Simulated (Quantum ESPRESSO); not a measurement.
The system is CuO.

```
Cu O
1.0
     2.87950    0.00000    0.00000
     0.03907    2.87928    0.00000
     0.01750    0.01724    5.17634
Cu O
2 2
Cartesian
  0.0195 1.4396 0.0000
  1.4485 0.0086 2.5882
  2.8881 0.0177 3.8817
  0.0479 2.8788 1.2947
```

The cell comes from a database or a generator and needn't be the stable form of this composition.

| Quantity | Value |
| --- | --- |
| Program | Quantum ESPRESSO 7.5 |
| Task | single point |
| Functional | PBE |
| Potentials or basis | SSSP 1.3 efficiency PBE |
| Cutoff | 748 eV |
| Density cutoff | 5987 eV |
| k mesh | 9 × 9 × 5 |
| Occupations | fermi-dirac, width 0.05 eV |
| Spin | no spin polarisation |

On this cell: pressure 5.6 GPa; largest force 0.012 eV/Å; band gap on the k mesh none (metal or under the smearing width).

The same run follows on a disturbed copy (atoms moved at random, drawn with an rms of 0.05 Å):

```xyz
4
Lattice="2.8795 0.0000 0.0000 0.0391 2.8793 0.0000 0.0175 0.0172 5.1763" Properties=species:S:1:pos:R:3 pbc="T T T"
Cu   -0.0177    1.4585   -0.0007
Cu    1.4094    0.0115    2.6013
O     2.8805   -0.0141    3.8669
O     0.0432    2.8597    1.2942
```

Q: What does the disturbed cell give?

A: The energy (extrapolated to zero smearing) moves by +8.0 meV/atom; pressure 5.9 GPa; largest force 0.689 eV/Å; band gap on the k mesh none (metal or under the smearing width).

Forces in eV/Å, atoms in the order of the input:
```
Cu   0.118 -0.679 -0.012
Cu   0.545 -0.109 -0.330
O   -0.343  0.413  0.295
O   -0.320  0.375  0.047
```

Stress tensor (GPa, compression positive):
```
 6.70  0.09 -0.10
 0.09  6.08 -0.24
-0.10 -0.24  5.04
```

Caveats: the run has no spin polarisation; semilocal functionals often make such compounds metallic where correlation or magnetic order opens a gap, which also shifts bond lengths.

Time and hardware: of two timed runs behind this (PBE single point; inputs of 4 atoms), the shorter needed 5.4 min of wall time and the longer 5.7 min, on 2 threads of Arm Neoverse V1. Launch command: `OMP_NUM_THREADS=2 pw.x -in pw.in > pw.out`. The hosts were shared with other jobs.
